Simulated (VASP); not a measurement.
## BeH2O2 (Behoite (deuterated)): electric field gradients with PBE

Crystal: BeH2O2 (Behoite (deuterated)).

```
Be H O
1.0
     4.52590    0.00000    0.00000
     0.00000    4.63140    0.00000
     0.00000    0.00000    7.01930
Be H O
4 8 8
Cartesian
  0.1539 3.2633 4.4039
  2.1091 1.3681 0.8943
  2.4168 3.6838 2.6154
  4.3720 0.9476 6.1250
  1.2401 0.4354 3.9589
  1.0229 4.1960 0.4492
  3.5030 1.8803 3.0604
  3.2858 2.7511 6.5701
  1.5931 1.9776 5.4652
  0.6698 2.6538 1.9556
  3.8561 0.3381 1.5541
  2.9328 4.2933 5.0637
  0.8563 0.5007 0.3159
  1.4066 4.1307 3.8255
  3.1193 1.8150 6.7034
  3.6696 2.8164 3.1938
  0.6911 1.9081 5.1072
  1.5718 2.7233 1.5976
  2.9541 0.4076 1.9121
  3.8348 4.2238 5.4217
```

| Quantity | Value |
| --- | --- |
| Program | VASP 6.6.1 |
| Task | electric field gradients |
| Functional | PBE |
| Potentials or basis | VASP PAW PBE potentials, release 64 (Be, H, O) |
| Cutoff | 520 eV |
| k mesh | 5 × 5 × 4 |
| Occupations | fermi-dirac, width 0.02 eV |
| Spin | no spin polarisation |
| Dipole correction | no |
| Further INCAR settings | LREAL = Auto; ALGO = Fast; EDIFF = 1e-08; NBANDS = 48 |

* Pressure: 4.9 GPa
* Largest force: 1.046 eV/Å
* Band gap on the k mesh: 5.52 eV, direct

Forces in eV/Å, atoms in the order of the input:
```
Be  -0.007 -0.065 -0.164
Be   0.007  0.065 -0.164
Be  -0.007  0.065  0.164
Be   0.007 -0.065  0.164
H   -0.237  1.006  0.160
H    0.237 -1.006  0.160
H   -0.237 -1.006 -0.160
H    0.237  1.006 -0.160
H    0.454  0.036  0.212
H   -0.454 -0.036  0.212
H    0.454 -0.036 -0.212
H   -0.454  0.036 -0.212
O   -0.317  0.906 -0.004
O    0.317 -0.906 -0.004
O   -0.317 -0.906  0.004
O    0.317  0.906  0.004
O   -0.054 -0.064 -0.208
O    0.054  0.064 -0.208
O   -0.054  0.064  0.208
O    0.054 -0.064  0.208
```

Stress tensor (GPa, compression positive):
```
4.76 0.00 0.00
0.00 7.27 0.00
0.00 0.00 2.74
```

Levels at points of the mesh, in eV from the valence-band top:
```
           k point  band 30  band 31  band 32  band 33  band 34  band 35
(0.00, 0.00, 0.00)    -0.16    -0.03     0.00     5.52     8.61     8.65
(0.00, 0.00, 0.50)    -0.32    -0.19    -0.19     6.68     6.68     9.43
```

Electric field gradients, principal values (V/Å²):
```tsv
atom	Vxx	Vyy	Vzz
1 Be	0.032	0.944	-0.976
2 Be	0.032	0.944	-0.976
3 Be	0.032	0.944	-0.976
4 Be	0.032	0.944	-0.976
5 H	-20.397	-22.394	42.791
6 H	-20.397	-22.394	42.791
7 H	-20.397	-22.394	42.791
8 H	-20.397	-22.394	42.791
9 H	-18.565	-20.360	38.926
10 H	-18.565	-20.360	38.926
11 H	-18.565	-20.360	38.926
12 H	-18.565	-20.360	38.926
13 O	-26.994	-77.518	104.513
14 O	-26.994	-77.518	104.513
15 O	-26.994	-77.518	104.513
16 O	-26.994	-77.518	104.513
17 O	-28.097	-77.958	106.054
18 O	-28.097	-77.958	106.054
19 O	-28.097	-77.958	106.054
20 O	-28.097	-77.958	106.054
```

It took 7.9 min on 1 thread of Intel(R) Xeon(R) Platinum 8375C CPU @ 2.90GHz (Ice Lake), on a shared host, peak memory 0.31 GiB.

Caveat: an odd mesh through Γ misses points on the zone boundary, where band edges often lie; forces of over 1 eV/Å show positions far from the minimum, so gaps and moduli don't describe the material at rest. A hybrid or GW would open this gap; PBE tends to underestimate it.
